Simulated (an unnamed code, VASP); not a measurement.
**One calculation of BP, two programs**

```
P B
1.0
     3.18832    0.00000    0.00000
    -1.59416    2.76116    0.00000
     0.00000    0.00000    5.29007
P B
2 2
Direct
  0.33333 0.66667 0.37459
  0.66667 0.33333 0.87459
  0.33333 0.66667 0.00041
  0.66667 0.33333 0.50041
```

Measurements of this composition are mostly on another form, of space group No. 216.

Alike in both runs: task relaxation of cell and atoms; functional revPBE; dispersion D4; k mesh 7 × 7 × 4; occupations fermi-dirac, width 0.05 eV; no spin polarisation.

|  | VASP | unnamed code |
| --- | --- | --- |
| version | VASP 6.6.1 | unnamed code |
| potentials or method | VASP PAW PBE potentials, release 64 (P, B) | unnamed-code PAW |
| plane-wave cutoff (eV) | 600 | 420 |
| valence electrons in the cell | 16 | 16 |

|  | VASP | unnamed code | unnamed code less VASP |
| --- | --- | --- | --- |
| gap on the k mesh at the Fermi level, each at its own relaxed structure (eV) | 1.12 | 1.14 | +0.025 |
| relaxed volume (Å³/atom) | 11.14 | 11.17 | +0.027 |
| relaxed cell length with the largest relative difference (Å) | 5.213 | 5.218 | +0.0048 |
| energy change over the relaxation (meV/atom) | -12 | -10 | +1.4 |

Caveats: the PAW data sets were made with another functional, which shifts forces and pressure a little (VASP); an odd mesh through Γ misses points on the zone boundary, where band edges often lie (VASP); odd divisions of the mesh miss points on the zone boundary, where band edges often lie, so the gap on the mesh can be too wide (unnamed code); the plane-wave basis is chosen anew once the cell has moved, so the energies of steps on either side of that aren't comparable (unnamed code); the PAW data sets come from PBE, with cores solved anew for the run's functional, which leaves a small shift of forces and pressure (unnamed code). As with any semilocal functional, this revPBE gap is likely too small.

Run times:

|  | VASP | unnamed code |
| --- | --- | --- |
| wall time | not given | 11 s |
| run on | 1 core | 2 threads |
| processor | AMD EPYC 9R45 (Zen 5) | Arm Neoverse V1 |
| launch command | `mpirun -np 1 vasp_std > vasp.out` | `dft run input.yaml --threads 2 --pin off --max-ram 5632MiB --backend cpu --events-out ev --progress --plain --runs-dir out` |

Each run was timed once on a host shared with other jobs, which can slow it. The unnamed code's time covers its whole relaxation, of 8 steps. The unnamed code was a development build.
